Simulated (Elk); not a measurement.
# KCl under changes of volume

One of the cells (28.860 Å³/atom); the others are scaled copies at fixed shape and fractional positions:

```
K Cl
1.0
     3.86462    0.00000    0.00000
     0.00000    3.86462    0.00000
     0.00000    0.00000    3.86462
K Cl
1 1
Direct
  0.00000 0.00000 0.00000
  0.50000 0.50000 0.50000
```

Measurements of this composition are mostly on another form, of space group No. 225.

```yaml
Program: Elk 11.2.3 (patched build)
Functional: PBE
Potentials_or_basis: APW+lo converged
rgkmax: 10
k_mesh: 7 × 7 × 7
Occupations: fermi-dirac, width 0.05 eV
Spin: no spin polarisation
```

| volume (Å³/atom) | energy over the lowest point (meV/atom) | gap on the mesh (eV) |
| --- | --- | --- |
| 26.596 | 5.56 | 5.10 |
| 27.162 | 1.96 | 5.00 |
| 27.728 | 0.00 | 4.91 |
| 28.860 | ? | ? |
| 29.426 | 2.30 | 4.66 |
| 29.991 | 5.31 | 4.59 |

What does the run at 28.860 Å³/atom give?

Energy over the lowest point 0.32 meV/atom; gap on the mesh 4.74 eV.

Worked out: A Birch-Murnaghan fit of order 3 (a polynomial in V^(-2/3)) to the other rows has its minimum at 28.21 Å³/atom with B0 = V·E''(V) = 18.7 GPa and B' = 4.7. It gives 0.32 meV/atom at 28.860 Å³/atom, against the run's 0.32. A straight line through the other rows of the gap, of slope -4.24 eV per unit of ln V, gives 4.75 eV, against the run's 4.74.

Energies are extrapolated to zero smearing.

Caveats: an odd mesh through Γ misses points on the zone boundary, where band edges often lie.

Time and hardware: 6 timed runs behind this (PBE equation of state; inputs of 2 atoms) took 23 to 27 s of wall time each (median 25 s), on 4 threads of Arm Neoverse V1. Launch command: `OMP_NUM_THREADS=4 elk`. The hosts were shared with other jobs, which can slow a run.
